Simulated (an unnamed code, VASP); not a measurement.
Two plane-wave programs on GaP

```
Ga P
1.0
     0.00000    2.55669    2.55669
     2.55669    0.00000    2.55669
     2.55669    2.55669    0.00000
Ga P
1 1
Direct
  0.00000 0.00000 0.00000
  0.25000 0.25000 0.25000
```

Alike in both runs: task relaxation of cell and atoms; functional PBE; k mesh 6 × 6 × 6; occupations gaussian, width 0.1 eV; no spin polarisation.

|  | VASP | unnamed code |
| --- | --- | --- |
| version | VASP 6.6.1 | unnamed code |
| potentials or method | VASP PAW PBE potentials, release 64 (Ga_d, P) | scalar-relativistic, plane waves, PAW |
| plane-wave cutoff (eV) | 600 | 420 |
| valence electrons in the cell | 18 | 18 |

```tsv
	VASP	unnamed code	unnamed code less VASP
gap on the k mesh at the Fermi level, each at its own relaxed structure (eV)	1.56	1.59	+0.024
relaxed volume (Å³/atom)	20.90	20.82	-0.075
relaxed cell length with the largest relative difference (Å)	3.895	3.891	-0.0047
energy change over the relaxation (meV/atom)	-295	-297	-2.8
```

Caveats: the volume moved by over 15 % (VASP). A k mesh can miss the band edges.
